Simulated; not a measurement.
Gradients around a point defect in SiS2 with Ga replacing Si

Defect: Ga replacing Si, cell charge -1, 24 atoms; a supercell of SiS2 (space group I-42d) built from a structure deposited in the COD, with the ions relaxed around the defect (PBE).

Space group P-4 (No. 81); a = 7.6650, c = 8.7180 Å.

```
site  Wyckoff  site symmetry       x       y       z
  Ga       1a           -4..  0.0000  0.0000  0.0000
 Si2       2g            2..  0.5000  0.0000  0.5042
 Si4       1c           -4..  0.5000  0.5000  0.0000
 Si5       4h              1  0.2561  0.2452  0.2511
  S9       4h              1  0.2557  0.0091  0.1322
 S10       4h              1  0.7406  0.0116  0.6282
 S11       4h              1  0.2434  0.5090  0.6151
 S12       4h              1  0.7377  0.5115  0.1279
```

One atom of each set is listed; the run and its k-mesh use a cell of 24 atoms with edges of 8.72, 7.67, 11.61 Å.

The numbers come from a DFT calculation (PBE, plane waves and PAW, scalar-relativistic, 420 eV cutoff, Γ-centred 3×3×3 k-points, Fermi–Dirac smearing 0.01 eV, cell charge -1).

C_Q = eQV_zz/h, which is 24.18 MHz for Q = 1 b and V_zz = 10²¹ V/m²; η = (V_xx − V_yy)/V_zz.

Moments used: Q(69Ga) = 171.0 mb; Q(33S) = -69.40 mb. A dash for C_Q marks nuclei without such a moment.

The last gradient column comes from a run on the pure host: its own cell of 6 atoms at the same lattice, PBE, 9×9×9 k-points, ions relaxed with PBE. Small differences can come from the two k-meshes.

Question: List the sites by distance from the defect with their parameters.

Answer: The run is not spin-polarised.

```
site  atoms alike  distance (Å)  V_zz (10²¹ V/m²)     η  C_Q (MHz)  V_zz (η) in the pure host
  Ga            1          0.00              1.94  0.00       8.01             Si 0.72 (0.00)
  S9            4          2.27            -12.65  0.76       21.2              -13.91 (0.79)
 Si5            4          3.49             -1.80  0.44          –                0.72 (0.00)
 S10            4          3.80            -13.69  0.80       23.0              -13.91 (0.79)
 S12            4          4.39            -13.78  0.79       23.1              -13.91 (0.79)
 S11            4          5.38            -13.89  0.79       23.3              -13.91 (0.79)
 Si4            1          5.42              0.52  0.00          –                0.72 (0.00)
 Si2            2          5.78              0.92  0.18          –                0.72 (0.00)
```

Against the pure host, among the host's own atoms, the gradient tensor moves most on S9 at 2.27 Å, by 3.30 along its most changed direction (V_zz from -13.91 to -12.65); on Si2, the farthest listed (5.78 Å), it moves by 0.20. On Si5 the largest value lies along another axis than in the host, so the two V_zz can't be compared directly.

The impurity has 4 S at 2.27 Å.

The defect repeats with the cell of 24 atoms, so it feels its images. S12, S11, Si4 and Si2 lie about as near to a second image as to the first, so V_zz and η there (zeros too) aren't those beside a lone defect. The relaxation keeps the site symmetry -4 of the start, so the impurity can't leave its site; a start off the site could end lower. A uniform background compensates the cell's charge.

Cost: of two timed runs behind this (inputs of 6 to 24 atoms), the shorter needed 66 s of wall time and the longer 2.2 min, on one thread of Arm Neoverse V1. Launch command of the longer: `dft run input.yaml --threads 1 --pin off --max-ram 2560MiB --backend cpu --events-out ev --progress --plain --runs-dir out`. The machines were shared, and the program was a development build.
